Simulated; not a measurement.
# EuAl2Ge2 (P-3m1): further runs, part 2 of 2

Earlier steps stand in the parts before.

### Step 5. Single point, PBE, collinear spin, ferromagnetic start

input.yaml reads:

```yaml
crystal:
  lattice:
    - [4.214, 0.0, 0.0]
    - [-2.107, 3.6494310515, 0.0]
    - [0.0, 0.0, 7.32]
  atoms:
    - { symbol: Eu, position: [0.0, 0.0, 0.0], spin: 7.0 }
    - { symbol: Ge, position: [0.6666666667, 0.3333333333, 0.7316] }
    - { symbol: Ge, position: [0.3333333333, 0.6666666667, 0.2684] }
    - { symbol: Al, position: [0.6666666667, 0.3333333333, 0.3617] }
    - { symbol: Al, position: [0.3333333333, 0.6666666667, 0.6383] }
hamiltonian:
  xc: pbe
  pseudopotentials: { kind: paw }
magnetization:
  spin_polarized: true
kpoints:
  mp_grid: { grid: [7, 7, 4] }
scf:
  occupations: { method: gaussian, width: 0.015 }
output:
  forces: true
  stress: true
  eigenvalues: true
```

Potentials or basis: built-in PAW.

On the command line:

```
dft run input.yaml --threads 2 --pin off --max-ram 5632MiB --backend cpu --events-out ev --progress --plain --runs-dir out
```

Standard output:

```text
Warning: RAYON_NUM_THREADS=2 ignored (pool sized by the plan → 2); use --threads N
Engine: dft, x86_64-unknown-linux-gnu
Pseudopotentials: kind: paw
Pseudopotential: Eu, paw, valence charge 17, recommended cutoff 420 eV (normal), Eu.paw
Pseudopotential: Ge, paw, valence charge 14, recommended cutoff 420 eV (normal), Ge.paw
Pseudopotential: Al, paw, valence charge 3, recommended cutoff 420 eV (normal), Al.paw
Functional definition: PBE
  parameter kappa = 0.804
  parameter beta = 0.06672455060314922
  exchange = pbe_x(kappa = kappa, mu = beta*pi^2/3)
  correlation = pbe_c(beta = beta)
Crystal: 5 atoms, lattice volume = 112.572 Å³
Basis set: ecut = 420 eV, 2203 PW (Γ), exchange–correlation on 60×60×100 points (8 copies of the dense FFT grid, shifted against one another)
Bands: 35, of which v1, the nominal top of the filled ones, is band 26 counted from 1 (25 counted from 0)
Symmetry: 12 space group operations
Space group: P-3m1 (ITA 164), of the structure as read, at distance tolerance 4.8e-5 Å
Magnetic group: BNS 164.85 (UNI 1315), of the structure as read, at distance tolerance 4.8e-5 Å
k-points: 28 of 196
Non-local potential: Eu, projectors of the file, l = 0: 3, l = 1: 2, l = 2: 2, l = 3: 3
Non-local potential: Ge, projectors of the file, l = 0: 2, l = 1: 2, l = 2: 3, l = 3: 1
Non-local potential: Al, projectors of the file, l = 0: 2, l = 1: 2, l = 2: 1
PAW form: soft (Blöchl's): semilocal exchange-correlation on the pseudo side does not see the compensation charge
PAW one-centre angular grid: Eu, 590 points (default); XC on 64 Gauss nodes
PAW one-centre angular grid: Ge, 590 points (default); XC on 64 Gauss nodes
PAW one-centre angular grid: Al, 110 points (default); XC on 64 Gauss nodes
Initial density: superposition of atomic densities (chi_scale 0.1, normalization cell)
Starting moments: Σ|m| = 7 μB on 1 of 5 sites
Initial wavefunctions: pseudopotential atomic-orbital guess
Functional: x = pbe(κ = 0.804, μ = 0.2195149727645171), c = pbe(β = 0.06672455060314922)
iter 1 solved again at ethr=2.87e-3 eV; its pass at ethr=3.10e-3 eV (dr2=1.47e0 eV) is discarded
SCF iter   1: F=—  HF=-18433.062201 eV  |F-HF|=—  |Δ(HF+E_count)|=         —  Δρ=2.67e-2 (↑2.67e-2 ↓1.92e-2)  dr2=1.47e0  dr2_m=3.06e-1  M=6.799 μB ∫|m|=6.949 μB  β_m=0.30  ethr=2.87e-3  ⟨swp⟩=1.0  Hψ=10816  notcnv=0
Mixer restart at iter 1: flushing history
preconditioner: auto → Kerker (q_TF=auto, 2.391 Å⁻¹)  [metal: Δε(μ)=0.005 eV  Ē_g=17.065 eV  σ=0.015 eV  W_gap=0.17  n_scr=22 (ndim 8)  ℏωp=24.5 eV  f_vac=0.000  D(μ)=5.12/eV (n_scr^D=36)]
spin=Collinear: Kerker preconditioning applied to the charge; magnetization (m = ρ↑ − ρ↓) channel mixes plain (no charge-response kernel on spin).
SCF iter   2: F=—  HF=-18433.218245 eV  |F-HF|=—  |Δ(HF+E_count)|=   1.56e-1  Δρ=1.87e-2 (↑1.87e-2 ↓1.47e-2)  dr2=9.34e-1  dr2_m=1.40e-1  M=6.805 μB ∫|m|=6.961 μB  β_m=0.62  ethr=2.87e-3  ⟨swp⟩=2.2  Hψ=2670  notcnv=0
SCF iter   3: F=—  HF=-18433.445293 eV  |F-HF|=—  |Δ(HF+E_count)|=   2.27e-1  Δρ=1.21e-2 (↑1.21e-2 ↓3.65e-3)  dr2=2.60e-1  dr2_m=3.66e-2  M=6.816 μB ∫|m|=7.056 μB  β_m=0.59  ethr=1.83e-3  ⟨swp⟩=2.9  Hψ=3331  notcnv=0  defer=38
SCF iter   4: F=—  HF=-18433.560877 eV  |F-HF|=—  |Δ(HF+E_count)|=   1.16e-1  Δρ=4.24e-3 (↑4.24e-3 ↓2.17e-3)  dr2=7.62e-2  dr2_m=2.70e-3  M=6.841 μB ∫|m|=7.084 μB  β_m=0.79  ethr=5.09e-4  ⟨swp⟩=3.4  Hψ=4196  notcnv=0  defer=81
SCF iter   5: F=—  HF=-18433.601503 eV  |F-HF|=—  |Δ(HF+E_count)|=   4.06e-2  Δρ=1.58e-3 (↑1.58e-3 ↓8.47e-4)  dr2=9.92e-3  dr2_m=7.05e-4  M=6.894 μB ∫|m|=7.116 μB  β_m=0.86  ethr=1.49e-4  ⟨swp⟩=3.7  Hψ=4706  notcnv=0  defer=102
SCF iter   6: F=—  HF=-18433.601353 eV  |F-HF|=—  |Δ(HF+E_count)|=   1.49e-4  Δρ=6.74e-4 (↑6.74e-4 ↓4.52e-4)  dr2=1.20e-3  dr2_m=6.18e-5  M=6.902 μB ∫|m|=7.120 μB  β_m=0.87  ethr=1.95e-5  ⟨swp⟩=3.7  Hψ=4372  notcnv=0  defer=114
SCF iter   7: F=—  HF=-18433.601784 eV  |F-HF|=—  |Δ(HF+E_count)|=   4.30e-4  Δρ=4.47e-4 (↑4.47e-4 ↓2.51e-4)  dr2=4.77e-4  dr2_m=3.50e-5  M=6.896 μB ∫|m|=7.117 μB  β_m=0.83  ethr=2.35e-6  ⟨swp⟩=2.1  Hψ=3979  notcnv=0  defer=126
SCF iter   8: F=—  HF=-18433.601896 eV  |F-HF|=—  |Δ(HF+E_count)|=   1.12e-4  Δρ=1.66e-4 (↑1.66e-4 ↓8.83e-5)  dr2=9.85e-5  dr2_m=5.53e-6  M=6.891 μB ∫|m|=7.115 μB  β_m=0.92  ethr=9.36e-7  ⟨swp⟩=2.2  Hψ=3702  notcnv=0  defer=126
SCF iter   9: F=—  HF=-18433.602410 eV  |F-HF|=—  |Δ(HF+E_count)|=   5.14e-4  Δρ=9.80e-5 (↑9.80e-5 ↓3.39e-5)  dr2=2.14e-5  dr2_m=2.17e-6  M=6.889 μB ∫|m|=7.114 μB  β_m=0.96  ethr=1.93e-7  ⟨swp⟩=2.0  Hψ=2835  notcnv=0  defer=126
SCF iter  10: F=—  HF=-18433.602429 eV  |F-HF|=—  |Δ(HF+E_count)|=   1.92e-5  Δρ=1.61e-5 (↑1.61e-5 ↓9.83e-6)  dr2=1.18e-6  dr2_m=4.84e-8  M=6.887 μB ∫|m|=7.113 μB  β_m=0.98  ethr=4.19e-8  ⟨swp⟩=2.0  Hψ=3666  notcnv=0  defer=126
SCF iter  11: F=—  HF=-18433.602430 eV  |F-HF|=—  |Δ(HF+E_count)|=   9.19e-7  Δρ=5.10e-6 (↑5.10e-6 ↓3.64e-6)  dr2=1.56e-7  dr2_m=4.21e-9  M=6.888 μB ∫|m|=7.113 μB  β_m=0.97  ethr=2.31e-9  ⟨swp⟩=2.0  Hψ=3406  notcnv=0  defer=126
SCF iter  12: F=—  HF=-18433.602430 eV  |F-HF|=—  |Δ(HF+E_count)|=   3.03e-8  Δρ=5.53e-6 (↑5.53e-6 ↓1.32e-6)  dr2=6.68e-8  dr2_m=7.46e-9  M=6.888 μB ∫|m|=7.113 μB  β_m=0.92  ethr=3.05e-10  ⟨swp⟩=2.0  Hψ=3381  notcnv=0  defer=126
SCF iter  13: F=—  HF=-18433.602430 eV  |F-HF|=—  |Δ(HF+E_count)|=   7.12e-9  Δρ=1.37e-6 (↑1.37e-6 ↓4.86e-7)  dr2=3.84e-9  dr2_m=4.82e-10  M=6.888 μB ∫|m|=7.113 μB  β_m=0.92  ethr=1.31e-10  ⟨swp⟩=2.0  Hψ=3382  notcnv=0  defer=126
SCF iter  14: F=—  HF=-18433.602430 eV  |F-HF|=—  |Δ(HF+E_count)|=   7.16e-9  Δρ=8.85e-6 (↑8.85e-6 ↓7.35e-7)  dr2=1.01e-7  dr2_m=2.02e-8  M=6.888 μB ∫|m|=7.113 μB  β_m=0.96  ethr=7.52e-12  ⟨swp⟩=2.0  Hψ=2729  notcnv=0  defer=126
SCF iter  15: F=-18433.602430 eV  HF=-18433.602430 eV  |F-HF|=5.71e-10  |Δ(HF+E_count)|=   5.22e-9  Δρ=6.17e-7 (↑6.17e-7 ↓8.66e-8)  dr2=5.32e-10  dr2_m=9.72e-11  M=6.888 μB ∫|m|=7.113 μB  ethr=7.52e-12  ⟨swp⟩=8.2  Hψ=7729  notcnv=0
SCF 1 converged in 15 iterations: F = -18433.602430 eV  dr2 = 5.32e-10
SCF converged after 15 iterations
Magnetization: 6.8876 μB (28.9438 up, 22.0562 down)
Absolute magnetization: 7.1134 μB (∫|ρ↑−ρ↓|, with the PAW one-centre terms)
Spin contamination: 0.0628 ħ² per cell (⟨S²⟩ above its minimum at these occupations)
Per-site moments (μB) at R_I (Å): [(6.739228657390026, 1.2899623777631253), (-0.02788248750464422, 1.042384662217494), (-0.02788248750464423, 1.042384662217494), (-0.00644261427688131, 1.042384662217494), (-0.00644261427688134, 1.042384662217494)]
Free energy (F): -18433.602430 eV
Harris-Foulkes:  -18433.602430 eV  (|F-HF|=5.71e-10)
Internal energy: -18433.602056 eV  (E = F + TS)
E sigma→0 (E₀):  -18433.602243 eV
Entropy (-TS):   -0.000373 eV (-0.075 meV/atom)
Fermi energy:    9.126923 eV
--- Per-component energies (eV) ---
  E_band       = -281.057625
  E_kinetic    = 623.114622
  E_local      = -7421.938721  (includes V_loc(G=0)·N_el)
  E_nonlocal   = 1324.978224
  E_hartree    = 3218.378075
  E_xc         = -409.939172
  E_vxc        = -392.829719  (∫ρ·V_xc dr)
  E_paw        = -11359.201209  (= ΣΔE_a)
  E_vpaw       = -851.140075  (= ΣTr[D̂ρ^β])
  E_aug_tail   = 0.000617  (compensation charges beyond the density's cutoff)
  E_ewald      = -4408.994492
  E_smearing   = -0.000373  (= −TS)
  E_closure    = -0.000000  (closes the sum)
  Σ components = -18433.602430   (vs F -18433.602430, Δ=0.00e0)
--- Forces (eV/Å), atoms counted from 1 ---
  atom   1  Eu     0.00000000     0.00000000     0.00000000
  atom   2  Ge    -0.00000000     0.00000000     0.08687022
  atom   3  Ge     0.00000000    -0.00000000    -0.08687022
  atom   4  Al     0.00000000     0.00000000     0.34422167
  atom   5  Al     0.00000000     0.00000000    -0.34422167
  max |Σ_I F_I| component: 3.70e-17 eV/Å
--- Stress (GPa, compression-positive) ---
        1.258722       0.000000      -0.000000
       -0.000000       1.258722      -0.000000
        0.000000       0.000000      -2.472469
  P = ⅓ Tr σ = 0.0150 GPa (0.150 kbar)
--- Band table (eV; the first three rows and the last of 56) ---
  k-point 0 ↑: bands = ["-32.1054", "-14.8670", "-14.8670", "-14.8667", "-14.8667", "-14.8569", "-14.8566", "-14.8430", "-14.8430", "-14.8424", "-14.8424", "-10.9513", "-10.7895", "-10.7895", "-1.7736", "0.0724", "3.9302", "7.6141", "7.6141", "8.5071", "8.5141", "8.5141", "8.7032", "8.8623", "8.8623", "8.9472", "9.1851", "9.6618", "9.6618", "9.8240", "10.1529", "10.9277", "10.9277", "10.9995", "11.4411"]
  k-point 1 ↑: bands = ["-32.1053", "-14.8683", "-14.8683", "-14.8654", "-14.8654", "-14.8568", "-14.8566", "-14.8429", "-14.8429", "-14.8425", "-14.8425", "-10.9518", "-10.7895", "-10.7895", "-1.6513", "-0.2108", "4.4884", "7.7160", "7.7267", "7.7267", "8.4491", "8.4491", "8.6798", "8.8662", "8.8662", "8.9353", "8.9471", "9.3023", "9.3023", "9.3407", "10.8081", "10.8081", "10.8517", "11.7102", "11.9284"]
  k-point 2 ↑: bands = ["-32.1054", "-14.8689", "-14.8689", "-14.8648", "-14.8648", "-14.8568", "-14.8567", "-14.8428", "-14.8428", "-14.8426", "-14.8426", "-10.9523", "-10.7895", "-10.7895", "-1.4791", "-0.5213", "5.4068", "6.5130", "7.9149", "7.9149", "8.2914", "8.2914", "8.7357", "8.8701", "8.8701", "8.9027", "8.9471", "9.0635", "9.0635", "9.2451", "10.6556", "10.6556", "10.9150", "12.2669", "12.7340"]
  k-point 27 ↓: bands = ["-29.0469", "-14.8740", "-14.8727", "-14.8723", "-14.8690", "-14.8609", "-14.8607", "-14.8497", "-14.8492", "-14.8485", "-14.8478", "-8.7159", "-8.6449", "-8.6324", "0.1240", "0.6468", "3.5677", "3.9602", "5.3481", "6.2358", "6.9268", "7.6255", "10.3766", "10.4635", "12.3927", "12.7266", "12.8866", "13.3342", "13.4605", "13.4877", "13.5554", "13.6060", "13.8557", "13.9148", "14.0514"]
```

Wall time 6.3 s (2 threads of Intel Xeon 6975P-C (Granite Rapids), shared host); peak memory 0.56 GiB.

Results:

```yaml
Free_energy: -18433.6024 eV
Pressure: 0.0 GPa
Largest_force: 0.344 eV/Å
Band_gap_on_the_k_mesh: none (metal or under the smearing width)
Net_moment: 6.89 μB per cell
Absolute_moment: 7.11 μB per cell
Site_moments: Eu +6.74; Ge -0.03; Al -0.01 μB
```

Forces in eV/Å, atoms in the order of the input:
```
Eu   0.000  0.000  0.000
Ge   0.000  0.000  0.087
Ge   0.000  0.000 -0.087
Al   0.000  0.000  0.344
Al   0.000  0.000 -0.344
```

Caveat: spin-orbit coupling is left out, which moves the levels of the heavy elements; without U or exact exchange the f levels are misplaced, which can close gaps and shift moments and volumes.

### Step 6. The runs side by side

| task | level | cell | smearing | pressure (GPa) | moment (μB) | relaxed volume (Å³/atom) |
| --- | --- | --- | --- | --- | --- | --- |
| relaxation of cell and atoms | revPBE+D4 | relaxed | fermi-dirac 0.05 eV | 0.0 | 6.84 | 21.52 |
| relaxation of cell and atoms | BLYP+D3(BJ) | relaxed | fermi-dirac 0.05 eV | 0.0 | 6.84 | 21.40 |
| relaxation of cell and atoms | BLYP+D4 | relaxed | fermi-dirac 0.05 eV | 0.0 | 6.84 | 21.98 |
| single point | PBE | as given | gaussian 0.015 eV | 0.0 | 6.89 | - |

Alike in all rows: potentials or basis built-in PAW; spin collinear, ferromagnetic start; k mesh 7 × 7 × 4; cutoff (eV) 420.

Caveats: spin-orbit coupling is left out, which moves the levels of the heavy elements; without U or exact exchange the f levels are misplaced, which can close gaps and shift moments and volumes; the plane-wave basis is chosen anew once the cell has moved, so the energies of steps on either side of that aren't comparable (some runs); the PAW data sets come from PBE, with cores solved anew for the run's functional, which leaves a small shift of forces and pressure (some runs).

Total energies depend on the potentials used, so only differences within one code and one set of settings carry meaning.
